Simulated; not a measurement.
# MgSe: the effect of functional

Crystal: MgSe.

```
Se Mg
1.0
     4.30426    0.00000    0.00000
    -2.15213    3.72760    0.00000
     0.00000    0.00000    6.95041
Se Mg
2 2
Direct
  0.33333 0.66667 0.37669
  0.66667 0.33333 0.87669
  0.33333 0.66667 0.99831
  0.66667 0.33333 0.49831
```

The cell comes from a database or a generator and needn't be the stable form of this composition.

The cell isn't the ideal one: volume scaled by 1.06.

Alike in all runs:

- Program: an electronic-structure code
- Task: single point
- Potentials or basis: all-electron LAPW, scalar-relativistic
- Basis error allowed: 0.002 eV/atom
- k mesh: 7 × 7 × 4
- Occupations: fermi-dirac, width 0.05 eV
- Spin: no spin polarisation

One run gave: gap on the mesh 2.28 eV; pressure -2.7 GPa. Which functional did it use?
A. r2SCAN
B. LDA
C. PBEsol

C.

```csv
functional,cutoff,gap on the mesh (eV),pressure (GPa)
LDA,194 eV (chosen from the basis error),2.15,-4.0
PBEsol,193 eV (chosen from the basis error),2.28,-2.7
r2SCAN,193 eV (chosen from the basis error),3.09,-2.6
```

Wall times with 4 atoms in the input: LDA single point, 13 s; PBEsol single point, 14 s; r2SCAN single point, 16 s. They ran on 2 threads of Arm Neoverse V2. Each time covers all that its run computed. The hosts were shared, so the times are rough. The program was a development build.
